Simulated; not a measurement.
# CrN (Fm-3m): one cell, many starting occupations, part 3 of 4

Aim: start the open shells of CrN (Fm-3m) from different occupation matrices at one fixed cell, and see in which states the SCF ends. Cell and atoms stay fixed.

DFT LDA+U (U_eff = 5 eV on Cr d, around-mean-field double counting), plane waves, PAW.

## 4. Random orbitals: single harmonics, first filling

The input, input.yaml:

```yaml
crystal:
  lattice:
    - [0.0, 2.07200177, 2.07200177]
    - [2.07200177, 0.0, 2.07200177]
    - [2.07200177, 2.07200177, 0.0]
  atoms:
    - { symbol: Cr, position: [0.0, 0.0, 0.0], spin: 3.0 }
    - { symbol: "N", position: [0.5, 0.5, 0.5] }
basis:
  ecutwfc: 420
  ecutrho_ratio: 4
kpoints:
  mp_grid: { grid: [8, 8, 8] }
hamiltonian:
  xc: lda
  hubbard:
    sites:
      - { site: 0, l: d, u_eff: 5.0, starting_ns: [{ spin: up, occupation_matrix: s0up }, { spin: down, occupation_matrix: s0down }] }
    double_counting: amf
    occupation_matrices:
      s0up:
        matrix:
          - [0.02, 0.0, 0.0, 0.0, 0.0]
          - [0.0, 0.97, 0.0, 0.0, 0.0]
          - [0.0, 0.0, 0.02, 0.0, 0.0]
          - [0.0, 0.0, 0.0, 0.97, 0.0]
          - [0.0, 0.0, 0.0, 0.0, 0.97]
      s0down:
        matrix:
          - [0.02, 0.0, 0.0, 0.0, 0.0]
          - [0.0, 0.02, 0.0, 0.0, 0.0]
          - [0.0, 0.0, 0.02, 0.0, 0.0]
          - [0.0, 0.0, 0.0, 0.02, 0.0]
          - [0.0, 0.0, 0.0, 0.0, 0.02]
    ns_hold: until_converged
scf:
  occupations: { method: gaussian, width: 0.05 }
  lower_state_search: "off"
  max_iter: 150
output:
  forces: true
  stress: true
  eigenvalues: true
  populations: true
  hubbard: { sites: [{ site: 0, l: d }] }
  write_density: true
  write_potential: true
  elf: true
  volumetric_format: npy
magnetization:
  spin_polarized: true
```

The typed matrices put 0.97 on the chosen orbitals and 0.02 on the others, and are held until the SCF converges, then released.

On the command line:

```console
$ dft run input.yaml --threads 2 --pin off --max-ram 3072MiB --backend cpu --events-out ev --progress --plain --runs-dir out
```

What it wrote:

```text
Warning: crystal.symmetry: narrowed to the stabiliser of the occupation matrices — unitary ops 48 → 8; lowered by the specified shell (site 0, l: d); largest admitted image defect 4.4e-16, smallest excluded 7.1e-1 — at a splitting's scale: the group the occupation matrices' own texture admits
Warning: RAYON_NUM_THREADS=2 ignored (pool sized by the plan → 2); use --threads N
Cr: projections on atomic orbitals take those of the free atom [Ne] 3s2 3p6 3d5 4s1, of charge +0.00 (hamiltonian.pseudopotentials.projection_atoms); the dataset's partial waves leave at most 7.0e-7 of an orbital's norm unspanned inside its sphere
N: projections on atomic orbitals take those of the free atom [He] 2s2 2p3, of charge +0.00 (hamiltonian.pseudopotentials.projection_atoms); the dataset's partial waves leave at most 9.3e-9 of an orbital's norm unspanned inside its sphere
Engine: dft, aarch64-unknown-linux-gnu
Pseudopotentials: kind: paw
Pseudopotential: Cr, paw, valence charge 14, recommended cutoff 420 eV (normal), Cr.paw
Pseudopotential: N, paw, valence charge 5, recommended cutoff 420 eV (normal), N.paw
Functional definition: SPW92
  exchange = slater_x
  correlation = pw_c
Crystal: 2 atoms, lattice volume = 17.791 Å³
Basis set: ecut = 420 eV, 331 PW (Γ)
Bands: 15, of which v1, the nominal top of the filled ones, is band 10 counted from 1 (9 counted from 0)
Symmetry: 8 space group operations
k-points: 95 of 512
Non-local potential: Cr, projectors of the file, l = 0: 3, l = 1: 2, l = 2: 3, l = 3: 1
Non-local potential: N, projectors of the file, l = 0: 2, l = 1: 2, l = 2: 1
PAW form: soft (Blöchl's): semilocal exchange-correlation on the pseudo side does not see the compensation charge
PAW frozen core: Cr, regenerated for the run's functional, and the local potential with it (the file was generated under x = pbe(κ = 0.804, μ = 0.2195149727645171), c = pbe(β = 0.06672455060314922))
PAW frozen core: N, regenerated for the run's functional, and the local potential with it (the file was generated under x = pbe(κ = 0.804, μ = 0.2195149727645171), c = pbe(β = 0.06672455060314922))
PAW one-centre angular grid: Cr, 590 points (default); XC on 64 Gauss nodes
PAW one-centre angular grid: N, 110 points (default); XC on 64 Gauss nodes
Initial density: superposition of atomic densities (chi_scale 0.1, normalization cell, long waves kept (reshape's long-wave potential 0.00 eV rms))
Starting moments: Σ|m| = 3 μB on 1 of 2 sites
Initial wavefunctions: pseudopotential atomic-orbital guess
Functional: x = slater, c = lda
SCF iter   1: F=—  HF=-3698.630354 eV  |F-HF|=—  |Δ(HF+E_count)|=         —  Δρ=1.83e-1 (↑1.83e-1 ↓6.06e-2)  dr2=6.89e0  dr2_m=1.45e0  M=2.137 μB ∫|m|=2.151 μB  β_m=0.30  ethr=3.10e-3  ⟨swp⟩=3.7  Hψ=12056  notcnv=0
preconditioner: auto → none  [metal: Δε(μ)=0.014 eV  Ē_g=12.615 eV  σ=0.050 eV  W_gap=0.16  n_scr=8 (ndim 8)  ℏωp=29.2 eV  f_vac=0.000  D(μ)=2.02/eV (n_scr^D=26)  sad-step TF]
SCF iter   2: F=—  HF=-3697.565501 eV  |F-HF|=—  |Δ(HF+E_count)|=    1.06e0  Δρ=1.09e-1 (↑1.09e-1 ↓5.16e-2)  dr2=1.13e0  dr2_m=8.86e-1  M=1.965 μB ∫|m|=1.993 μB  β_m=0.30  ethr=3.10e-3  ⟨swp⟩=2.9  Hψ=6768  notcnv=0  defer=189
SCF iter   3: F=—  HF=-3697.428487 eV  |F-HF|=—  |Δ(HF+E_count)|=   1.37e-1  Δρ=6.37e-2 (↑6.27e-2 ↓6.37e-2)  dr2=7.85e-2  dr2_m=5.98e-1  M=1.827 μB ∫|m|=1.873 μB  β_m=0.30  ethr=3.10e-3  ⟨swp⟩=2.3  Hψ=4986  notcnv=0  defer=194
SCF iter   4: F=—  HF=-3697.481223 eV  |F-HF|=—  |Δ(HF+E_count)|=   5.27e-2  Δρ=5.53e-2 (↑5.53e-2 ↓4.22e-2)  dr2=5.67e-2  dr2_m=3.82e-1  M=1.769 μB ∫|m|=1.832 μB  β_m=0.30  ethr=4.13e-4  ⟨swp⟩=2.3  Hψ=5440  notcnv=0  defer=196
SCF iter   5: F=—  HF=-3697.525949 eV  |F-HF|=—  |Δ(HF+E_count)|=   4.47e-2  Δρ=3.89e-2 (↑3.69e-2 ↓3.89e-2)  dr2=1.24e-3  dr2_m=2.33e-1  M=1.734 μB ∫|m|=1.808 μB  β_m=0.30  ethr=2.98e-4  ⟨swp⟩=2.3  Hψ=4401  notcnv=0  defer=197
SCF iter   6: F=—  HF=-3697.559973 eV  |F-HF|=—  |Δ(HF+E_count)|=   3.40e-2  Δρ=3.13e-2 (↑3.08e-2 ↓3.13e-2)  dr2=1.56e-4  dr2_m=1.57e-1  M=1.685 μB ∫|m|=1.775 μB  β_m=0.30  ethr=6.50e-6  ⟨swp⟩=2.0  Hψ=5931  notcnv=0  defer=198
SCF iter   7: F=—  HF=-3697.582842 eV  |F-HF|=—  |Δ(HF+E_count)|=   2.29e-2  Δρ=2.79e-2 (↑2.73e-2 ↓2.79e-2)  dr2=2.36e-4  dr2_m=1.24e-1  M=1.612 μB ∫|m|=1.726 μB  β_m=0.30  ethr=8.19e-7  ⟨swp⟩=2.1  Hψ=4768  notcnv=0  defer=198
SCF iter   8: F=—  HF=-3697.600114 eV  |F-HF|=—  |Δ(HF+E_count)|=   1.73e-2  Δρ=2.38e-2 (↑2.31e-2 ↓2.38e-2)  dr2=4.56e-4  dr2_m=8.92e-2  M=1.566 μB ∫|m|=1.695 μB  β_m=0.30  ethr=8.19e-7  ⟨swp⟩=2.1  Hψ=4564  notcnv=0  defer=198
Mixer restart at iter 8: flushing history
spin-set hold released at iteration 8 (site moments contracting): the magnetisation degrees of freedom join the quasi-Newton model from the next iteration; the mixer history was flushed
SCF iter   9: F=—  HF=-3697.611933 eV  |F-HF|=—  |Δ(HF+E_count)|=   1.18e-2  Δρ=1.95e-2 (↑1.94e-2 ↓1.95e-2)  dr2=3.72e-4  dr2_m=6.12e-2  M=1.535 μB ∫|m|=1.674 μB  β_m=0.45  ethr=8.19e-7  ⟨swp⟩=2.0  Hψ=4504  notcnv=0  defer=198
[... 15 lines left out ...]
SCF iter  24: F=—  HF=-3699.155259 eV  |F-HF|=—  |Δ(HF+E_count)|=   4.46e-1  Δρ=2.79e-2 (↑1.32e-2 ↓2.79e-2)  dr2=1.98e-1  dr2_m=2.33e-2  M=0.925 μB ∫|m|=1.453 μB  β_m=0.74  ethr=2.95e-12  ⟨swp⟩=6.5  Hψ=12705  notcnv=0  defer=93
SCF iter  25: F=—  HF=-3699.285215 eV  |F-HF|=—  |Δ(HF+E_count)|=   1.30e-1  Δρ=1.94e-2 (↑1.68e-2 ↓1.94e-2)  dr2=2.05e-1  dr2_m=5.38e-3  M=0.953 μB ∫|m|=1.516 μB  β_m=0.75  ethr=2.95e-12  ⟨swp⟩=6.5  Hψ=13975  notcnv=0  defer=253
SCF iter  26: F=—  HF=-3699.281552 eV  |F-HF|=—  |Δ(HF+E_count)|=   3.66e-3  Δρ=1.09e-2 (↑4.32e-3 ↓1.09e-2)  dr2=2.75e-2  dr2_m=4.07e-3  M=0.965 μB ∫|m|=1.528 μB  β_m=0.76  ethr=2.95e-12  ⟨swp⟩=6.1  Hψ=11533  notcnv=0  defer=252
SCF iter  27: F=—  HF=-3699.278159 eV  |F-HF|=—  |Δ(HF+E_count)|=   3.39e-3  Δρ=4.65e-3 (↑2.46e-3 ↓4.65e-3)  dr2=5.24e-3  dr2_m=1.12e-3  M=0.977 μB ∫|m|=1.537 μB  β_m=0.88  ethr=2.95e-12  ⟨swp⟩=5.4  Hψ=11654  notcnv=0  defer=251
SCF iter  28: F=—  HF=-3699.278079 eV  |F-HF|=—  |Δ(HF+E_count)|=   8.01e-5  Δρ=9.15e-4 (↑6.61e-4 ↓9.15e-4)  dr2=2.31e-4  dr2_m=2.16e-5  M=0.980 μB ∫|m|=1.540 μB  β_m=0.86  ethr=2.95e-12  ⟨swp⟩=6.4  Hψ=9661  notcnv=0  defer=251
SCF iter  29: F=—  HF=-3699.278049 eV  |F-HF|=—  |Δ(HF+E_count)|=   3.01e-5  Δρ=2.52e-4 (↑8.48e-5 ↓2.52e-4)  dr2=3.82e-6  dr2_m=4.29e-6  M=0.981 μB ∫|m|=1.540 μB  β_m=0.93  ethr=2.95e-12  ⟨swp⟩=5.1  Hψ=8675  notcnv=0  defer=251
SCF iter  30: F=—  HF=-3699.278058 eV  |F-HF|=—  |Δ(HF+E_count)|=   9.59e-6  Δρ=9.01e-5 (↑6.01e-5 ↓9.01e-5)  dr2=3.36e-7  dr2_m=8.07e-7  M=0.981 μB ∫|m|=1.540 μB  β_m=0.95  ethr=2.95e-12  ⟨swp⟩=3.6  Hψ=6678  notcnv=0  defer=251
iter 31 did not close the SCF: its close was put off for a magnetic moment that had not settled (scf_convergence_deferred on its scf_iter line)
SCF iter  31: F=-3699.278059 eV  HF=-3699.278059 eV  |F-HF|=1.99e-8  |Δ(HF+E_count)|=   1.14e-6  Δρ=2.37e-5 (↑1.88e-5 ↓2.37e-5)  dr2=3.31e-8  dr2_m=6.31e-8  M=0.981 μB ∫|m|=1.541 μB  β_m=0.98  ethr=2.95e-12  ⟨swp⟩=7.6  Hψ=16160  notcnv=0
SCF iter  32: F=-3699.278059 eV  HF=-3699.278059 eV  |F-HF|=5.76e-10  |Δ(HF+E_count)|=   5.56e-8  Δρ=6.02e-6 (↑4.25e-6 ↓6.02e-6)  dr2=3.27e-9  dr2_m=3.40e-9  M=0.981 μB ∫|m|=1.541 μB  ethr=2.95e-12  ⟨swp⟩=3.6  Hψ=12688  notcnv=0
WARN: hamiltonian.hubbard: on 2 of 2 specified blocks the occupation matrix of this SCF's result fails the test of the specified filling. At site 0 ↑ (sites count from 0 in the list of atoms of the cell that this SCF solves) the least filled combination of the orbitals specified full has occupation 0.307, and the fullest combination of the orbitals specified empty has occupation 0.318; the filling counts as kept where the first is at least 0.75 and exceeds the second by more than 0.25. The same holds at site 0 ↓. The state of this SCF's result may not hold the specified filling, though these bounds can also misjudge a state that does. This warning does not say which state is lower in energy, or whether the specified filling is a self-consistent state at all; see hamiltonian.hubbard.sites[].starting_ns, Limitations, and scf.initial_density.shell_occupations in the input reference
SCF 1 converged in 32 iterations: F = -3699.278059 eV  dr2 = 3.27e-9
SCF converged after 32 iterations
Magnetization: 0.9814 μB (9.9907 up, 9.0093 down)
Absolute magnetization: 1.8549 μB (∫|ρ↑−ρ↓|, with the PAW one-centre terms)
Spin contamination: 0.9701 ħ² per cell (⟨S²⟩ above its minimum at these occupations)
Per-site moments (μB) at R_I (Å): [(0.7073068500788097, 0.854700730125), (0.12443693998822772, 0.854700730125)]
Free energy (F): -3699.278059 eV
Harris-Foulkes:  -3699.278059 eV  (|F-HF|=5.76e-10)
Internal energy: -3699.277708 eV  (E = F + TS)
E sigma→0 (E₀):  -3699.277884 eV
Entropy (-TS):   -0.000351 eV (-0.176 meV/atom)
Fermi energy:    16.204621 eV
--- Per-component energies (eV) ---
  E_band       = -150.492528
  E_kinetic    = 473.176162
  E_local      = -1402.505919  (includes V_loc(G=0)·N_el)
  E_nonlocal   = 132.101236
  E_hartree    = 582.410919
  E_xc         = -197.396746
  E_vxc        = -252.926417  (∫ρ·V_xc dr)
  E_hubbard    = -2.967930  (on-site DFT+U / exact-exchange correction)
  E_vhub       = -5.935893  (the Hubbard potential's part of the band-sum identity)
  E_paw        = -1259.041585  (= ΣΔE_a)
  E_vpaw       = -259.223805  (= ΣTr[D̂ρ^β])
  E_aug_tail   = 0.000373  (compensation charges beyond the density's cutoff)
  E_ewald      = -2025.499386
  E_core_change = 0.445169  (= ΣΔE_core)
  E_smearing   = -0.000351  (= −TS)
  E_closure    = -0.000000  (closes the sum)
  Σ components = -3699.278059   (vs F -3699.278059, Δ=0.00e0)
DFT+U double counting: amf (around mean field; hamiltonian.hubbard.double_counting)
--- Specified on-site occupations, and those of the state reported ---
  electrons in the specified blocks: 3.0500 specified, 4.6548 found
  site 0 (l=d) ↓: largest change of an orbital's occupation 0.9704; electrons 0.1000 specified, 1.9282 found; spectral distance 1.0806
  site 0 (l=d) ↑: largest change of an orbital's occupation 0.6633; electrons 2.9500 specified, 2.7267 found; spectral distance 0.7122
--- Forces (eV/Å), atoms counted from 1 ---
  atom   1  Cr     0.00000000     0.00000000    -0.00000000
  atom   2  N      0.00000000     0.00000000    -0.00000000
  max |Σ_I F_I| component: 3.55e-30 eV/Å
--- Stress (GPa, compression-positive) ---
       -4.063578       0.000000       0.000000
        0.000000      -2.096929       0.000000
        0.000000       0.000000      -2.097089
  P = ⅓ Tr σ = -2.7525 GPa (-27.525 kbar)
--- Band table (eV; the first three rows and the last of 190) ---
  k-point 0 ↑: bands = ["-55.0964", "-27.1208", "-26.4478", "-26.4477", "-0.2988", "12.5055", "12.5055", "15.3989", "15.4812", "15.4812", "17.0299", "17.1945", "17.8293", "22.9234", "31.7521"]
  k-point 1 ↑: bands = ["-55.0912", "-27.1378", "-26.4763", "-26.4524", "0.0025", "12.0340", "12.5054", "14.4096", "14.6603", "15.0162", "18.0015", "18.2319", "18.4744", "23.6889", "31.0761"]
  k-point 2 ↑: bands = ["-55.0807", "-27.1819", "-26.5407", "-26.4634", "0.8182", "10.5318", "12.1702", "13.0912", "14.2734", "14.9556", "18.6008", "19.9329", "20.1083", "24.7261", "29.8480"]
  k-point 94 ↓: bands = ["-54.2258", "-26.3758", "-26.2277", "-25.4722", "2.1499", "10.7125", "13.9935", "14.1360", "14.3746", "15.3521", "17.4571", "19.4620", "19.8204", "26.5591", "29.8764"]
Occupation matrices written to <dir>
--- Löwdin populations: 2 sites ---
  site symbol       q [e]    m [muB]
     0     Cr     13.0606     0.8109
     1      N      5.8625     0.1656
  spilling = 0.004044 (of n_electrons = 19.000000)
--- Occupation matrices: 1 shell (run DFT+U table (all-electron-ortho-atomic); ε = 3.92e-3) ---
  Cr0 d_3D: site group Oh (m-3m)
  Cr0 d_3D up     Tr n = 2.7267  λ = 0.119 0.301 0.324 0.991 0.991  [yz 1.00 (T2g 1.00) T2g(1.00) | x2-y2 0.75 (Eg 1.00) Eg(1.00) | z2 0.75 (Eg 1.00) Eg(1.00) | 2× xz 0.50 (T2g 1.00) T2g(1.00)]
  Cr0 d_3D dn     Tr n = 1.9282  λ = 0.132 0.132 0.321 0.352 0.990  [2× xz 0.50 (T2g 1.00) T2g(1.00) | z2 0.75 (Eg 1.00) Eg(1.00) | x2-y2 0.75 (Eg 1.00) Eg(1.00) | yz 1.00 (T2g 1.00) T2g(1.00)]
  specified occupation → Cr0 d_3D up: matrix, ‖Δ‖_F = 0.7347, Tr Δ = +0.2233, displaced = 0.5517, d_λ = 0.7122; orbital distance = 1.2248
  specified occupation → Cr0 d_3D dn: matrix, ‖Δ‖_F = 1.0806, Tr Δ = -1.8282, displaced = 0.9141, d_λ = 1.0806; orbital distance = 0.0000
  Tr n, λ and their labels are of the run-group-symmetrised matrices; stabiliser: 16 of 96 elements of G0×{1,Θ} (closed), max defect 1.1e-5 at τ = 8.3e-4
```

Run time: 5.8 s. Hardware: 2 threads of Arm Neoverse V2, shared host; peak memory 0.32 GiB.

Result: no gap, pressure -2.8 GPa, moments in spheres Cr 0.71; N 0.12 μB, largest force component 0.00 eV/Å, 8 symmetry operations imposed. The program reports that the typed filling wasn't kept.

The shells' filling, with natural orbitals sorted by occupation:

```tsv
shell	channel	electrons	over 0.8	0.2 to 0.8	under 0.2
Cr 3d (atom 1)	up	2.73	2	2	1
Cr 3d (atom 1)	down	1.93	1	2	2
```

The maps below are laid out on this run's own conventional cell (a, b, c = 4.144, 4.144, 4.144 Å).

Density in a lattice plane of the grid's cell (edges 4.14 and 4.14 Å, at 0.000 of the third edge), which holds Cr and N.

Values in e/Å³, 12 rows by 12 columns:
```
12.18  6.84  1.41  0.47  0.94  2.30  3.17  2.29  0.94  0.47  1.41  6.85
 2.23  1.41  0.47  0.29  0.48  0.94  1.30  0.94  0.48  0.29  0.47  1.41
 0.59  0.47  0.29  0.22  0.29  0.47  0.59  0.47  0.29  0.22  0.29  0.47
 1.30  0.94  0.48  0.29  0.47  1.41  2.23  1.41  0.47  0.29  0.48  0.94
 3.17  2.30  0.94  0.47  1.41  6.84 12.18  6.85  1.41  0.47  0.94  2.29
 3.61  3.17  1.30  0.59  2.24 12.19 22.73 12.19  2.24  0.59  1.30  3.17
 3.17  2.29  0.94  0.47  1.41  6.85 12.18  6.84  1.41  0.47  0.94  2.30
 1.30  0.94  0.48  0.29  0.47  1.41  2.23  1.41  0.47  0.29  0.48  0.94
 0.59  0.47  0.29  0.22  0.29  0.47  0.59  0.47  0.29  0.22  0.29  0.47
 2.23  1.41  0.47  0.29  0.48  0.94  1.30  0.94  0.48  0.29  0.47  1.41
12.18  6.85  1.41  0.47  0.94  2.29  3.17  2.30  0.94  0.47  1.41  6.84
22.73 12.19  2.24  0.59  1.30  3.17  3.61  3.17  1.30  0.59  2.24 12.19
```
Columns run along the first of these edges and rows up along the second, over one cell in 12 and 12 even steps from the bottom left corner. Atoms in the plane (fractional): Cr at (0.00, 0.00), Cr at (0.50, 0.50), N at (0.00, 0.50), N at (0.50, 0.00).

ELF in the same plane.

Values, 12 rows by 12 columns:
```
0.86 0.77 0.30 0.26 0.76 0.73 0.52 0.73 0.76 0.26 0.30 0.78
0.33 0.30 0.15 0.20 0.55 0.76 0.80 0.76 0.55 0.20 0.15 0.30
0.29 0.26 0.20 0.14 0.20 0.26 0.29 0.26 0.20 0.14 0.20 0.26
0.80 0.76 0.55 0.20 0.15 0.30 0.33 0.30 0.15 0.20 0.55 0.76
0.52 0.73 0.76 0.26 0.30 0.77 0.86 0.78 0.30 0.26 0.76 0.73
0.08 0.52 0.80 0.29 0.33 0.86 0.94 0.86 0.33 0.29 0.80 0.52
0.52 0.73 0.76 0.26 0.30 0.78 0.86 0.77 0.30 0.26 0.76 0.73
0.80 0.76 0.55 0.20 0.15 0.30 0.33 0.30 0.15 0.20 0.55 0.76
0.29 0.26 0.20 0.14 0.20 0.26 0.29 0.26 0.20 0.14 0.20 0.26
0.33 0.30 0.15 0.20 0.55 0.76 0.80 0.76 0.55 0.20 0.15 0.30
0.86 0.78 0.30 0.26 0.76 0.73 0.52 0.73 0.76 0.26 0.30 0.77
0.94 0.86 0.33 0.29 0.80 0.52 0.08 0.52 0.80 0.29 0.33 0.86
```
Columns run along the first of these edges and rows up along the second, over one cell in 12 and 12 even steps from the bottom left corner. Atoms in the plane (fractional): Cr at (0.00, 0.00), Cr at (0.50, 0.50), N at (0.00, 0.50), N at (0.50, 0.00).

Both are smooth fields of the valence electrons: close to the nuclei they are not physical.

Spin density (up less down) in a lattice plane of the grid's cell (edges 4.14 and 4.14 Å, at 0.000 of the third edge), which holds Cr and N.

Ten even steps from '0' (-0.04 e/Å³) to '9' (1.36 e/Å³):
```
677410000011011000001477
245421000000000000012453
013210000000000000001231
001100000000000000000110
000000000000000000000000
000000000110001100000000
000000001231013210000000
000000012454235421000000
011000001477677410000011
111100001379997310000111
011000001477677410000011
000000012453245421000000
000000001231013210000000
000000000110001100000000
000000000000000000000000
001100000000000000000110
013210000000000000001231
235421000000000000012454
677410000011011000001477
997310000111111100001379
```
Columns run along the first of these edges and rows up along the second, over one cell in 24 and 20 even steps from the bottom left corner. Atoms in the plane (fractional): Cr at (0.00, 0.00), Cr at (0.50, 0.50), N at (0.00, 0.50), N at (0.50, 0.00).

Maxima of ELF outside the ion cores: 0.82 in the shell around N, 0.6 Å from N.

[end of part 3 of 4]
